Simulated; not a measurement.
**A point defect in Si**

Computed with DFT PBEsol, scalar-relativistic, plane waves, PAW. Settings: 420 eV cutoff, 3×3×3 k-mesh, Gaussian smearing of 0.02 eV, collinear spin in charge 0 alone.

Host crystal, relaxed:

```yaml
crystal:
  lattice:
    - [0.00000, 2.71692, 2.71692]
    - [2.71692, 0.00000, 2.71692]
    - [2.71692, 2.71692, 0.00000]
  atoms:
    - { symbol: Si, position: [0.25000, 0.25000, 0.25000] }
    - { symbol: Si, position: [0.00000, 0.00000, 0.00000] }
```

Supercell of 32 atoms, rows in host cell vectors: 3 -1 -1; -1 3 -1; -1 -1 3. Atoms relax at the host's cell, keeping the symmetry that the supercell leaves at the site. The cell is small, so energies carry finite-size errors of tenths of an eV. The host's Kohn–Sham gap is 0.46 eV. Atoms are taken from and returned to the elements' standard states. Charged cells are corrected for image charges with the computed static dielectric tensor (mean 13.3) and aligned with the host's potential at far atoms (alignment terms reach 0.18 eV; the program doubts the alignment in some charges, where it is up to 0.18 eV). No band-filling term is added, and the Fermi level counts from the host's valence band top.

Starting moments were lost in some runs.

The defect is a foreign atom on a Si site at (0.250, 0.250, 0.250) of the host cell.

```tsv
charge	E_f at the valence band top (eV)	over the neutral state (eV)	moment (μB)	largest move (Å)	atoms near the site
+1	1.39	0.49	0.00	0.06	4 Si at 2.42 Å
0	0.90	0.00	0.00	0.06	4 Si at 2.42 Å
-1	1.08	0.18	0.00	0.06	4 Si at 2.41 Å
```

Among the charges computed the stable one is 0 at the valence band top, changing to -1 at 0.18 eV. In charge +1 the extra carrier would gain by moving to a band edge of the host, so it isn't bound in the gap. In charge +1, 0 the cell has partly filled bands: a level of the defect may be part filled, the carrier may sit in the host's bands, or levels may cross between the k points, so transitions that involve it are doubtful.

Problem. Which element is it? Judge by the nearest distance in charge 0 and covalent radii.
A. H
B. Ca
C. S
D. N
E. Al

Solution. E. The nearest neighbour is Si at 2.42 Å, and the summed covalent radii with Si are 2.32 Å for Al, 2.87 Å for Ca, 1.42 Å for H, 1.82 Å for N, 2.16 Å for S, so Al fits best. Bonds can miss such sums by a tenth of an ångström or more.

Time and hardware: 6 of the runs behind this took 0.42 to 71 s of wall time each (median 13 s), on 1 to 4 threads of Arm Neoverse V1 or Arm Neoverse V2 (where recorded). Among them: PBEsol single point, 5.3 s on 4 threads; PBEsol relaxation (3 runs), 20 to 71 s each on 4 threads. Launch command of the longest: `dft run input.yaml --threads 4 --pin off --max-ram 6144MiB --backend cpu --events-out ev --progress --plain --runs-dir out`. Each time covers all that its run computed. Some machines were shared, so the times are rough. The program was a development build.
